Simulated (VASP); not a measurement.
Write the native input for VASP 6.6.1 that does the following.

* Task: single point
* Functional: PBEsol
* Dispersion: D3(BJ)
* Potentials or basis: VASP PAW PBE potentials, release 64 (Ba_sv, Zn)
* Cutoff: 520 eV
* k mesh: 7 × 7 × 7, shifted
* Occupations: fermi-dirac, width 0.1 eV
* Spin: no spin polarisation
* Dipole correction: no
* Further INCAR settings: ALGO = Normal; EDIFF = 1e-06; NBANDS = 18

The structure of BaZn lies in POSCAR:

```
BaZn
1.0
    3.9027420211      0.0000000000      0.0000000000
    0.0000000000      3.9027420211      0.0000000000
    0.0000000000      0.0000000000      3.9027420211
Ba Zn
1 1
Direct
    0.0000000000      0.0000000000      0.0000000000
    0.5000000000      0.5000000000      0.5000000000
```

The cell comes from a database or a generator and needn't be the stable form of this composition.

These files were run (other wordings do the same):

INCAR

```
SYSTEM = BaZn
ALGO = Normal
EDIFF = 1E-6
ENCUT = 520
GGA = PS
ISIF = 2
ISMEAR = -1
IVDW = 12
LASPH = .TRUE.
LCHARG = .FALSE.
LREAL = .FALSE.
LWAVE = .FALSE.
NBANDS = 18
NELM = 100
PREC = Accurate
SIGMA = 0.1
```

KPOINTS

```
Automatic mesh
0
Gamma
  7 7 7
  0.5 0.5 0.5
```

Potentials or basis: VASP PAW PBE potentials, release 64 (Ba_sv, Zn).

Launch:

```bash
$ cat potpaw_PBE.64/Ba_sv/POTCAR potpaw_PBE.64/Zn/POTCAR > POTCAR
$ mpirun -np 1 vasp_std > vasp.out
```

Results of the run:

- Pressure: 0.5 GPa
- Band gap on the k mesh: none (metal or under the smearing width)
- Dispersion energy per atom: -0.342 eV

Caveat: the PAW data sets were made with another functional, which shifts forces and pressure a little; pairwise dispersion overbinds metals, which lowers pressure and volume.

Wall time 10 s on 1 thread of Intel(R) Xeon(R) 6975P-C (Granite Rapids), with other jobs on the host, peak memory 0.18 GiB.
